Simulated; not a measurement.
A 12-atom cell of ZrTiO4 (P2_12_12) from a materials database was relaxed with 3 functionals, cell and atoms free, the symmetry of the start kept (meshes: PBE 6×4×4, r2SCAN 6×4×4, PBEsol 6×4×4). No spin polarisation and no zero-point or thermal motion.

The PBE result:
```xyz
12
Lattice="4.7622 0.0000 0.0000 0.0000 5.1272 0.0000 0.0000 0.0000 5.7019" Properties=species:S:1:pos:R:3 pbc="T T T"
Zr    0.0000    2.5636    2.4084
Zr    2.3811    0.0000    3.2935
Ti    0.0000    0.0000    0.3974
Ti    2.3811    2.5636    5.3045
O     3.5110    0.9014    4.9989
O     3.6324    3.4650    0.7030
O     1.1299    1.6623    0.7030
O     1.2513    4.2259    4.9989
O     1.3467    1.7405    3.6902
O     1.0344    4.3041    2.0117
O     3.7278    0.8231    2.0117
O     3.4155    3.3867    3.6902
```

The symmetry is P2_12_12 (No. 18, orthorhombic); a = 4.762 Å, b = 5.127 Å, c = 5.702 Å in the conventional setting, 11.60 Å³ an atom. Zr has 6 O at 2.03–2.24 Å; Ti has 6 O at 1.89–2.09 Å; O has 2 Ti at 1.89–2.03 Å and 1 Zr at 2.24 Å; O has 2 Zr at 2.03–2.06 Å and 1 Ti at 2.09 Å.

Problem. Order the functionals by the relaxed volume, smallest first.
A. r2SCAN
B. PBE
C. PBEsol

Solution. C (11.25 Å³/atom), A (11.37 Å³/atom), B (11.60 Å³/atom).

Problem. How does the cell change with r2SCAN?

Solution. a = 4.738 Å, b = 5.097 Å, c = 5.648 Å; the volume differs by -2.0 % from PBE's. Around Zr lie 6 O at 2.03–2.22 Å; around Ti lie 6 O at 1.89–2.06 Å; around O lie 2 Ti at 1.89–2.02 Å and 1 Zr at 2.22 Å (further sites aren't listed).

Problem. What lattice does PBEsol give?

Solution. a = 4.725 Å, b = 5.076 Å, c = 5.628 Å; the volume differs by -3.0 % from PBE's. Around Zr lie 6 O at 2.02–2.21 Å; around Ti lie 6 O at 1.88–2.05 Å; around O lie 2 Ti at 1.88–2.01 Å and 1 Zr at 2.21 Å (further sites aren't listed).

Problem. Held at the r2SCAN cell, what mean stress does PBE find, and does its sign point to its own minimum?

Solution. Yes. PBE +4.18 GPa, and its relaxed volume is +2.1 % from r2SCAN's. Compression counts positive, so a positive stress asks for a larger cell.

Wall time of the runs with 12 atoms in the input: PBE band structure, 8.3 s; PBE relaxation, 16 s; r2SCAN relaxation, 30 s; PBEsol relaxation, 45 s. They ran on one NVIDIA H100 GPU, with 2 threads of AMD EPYC 7R13 (Zen 3). The times give a sense of scale, and aren't a controlled comparison. The hosts were shared, and the program was a development build.
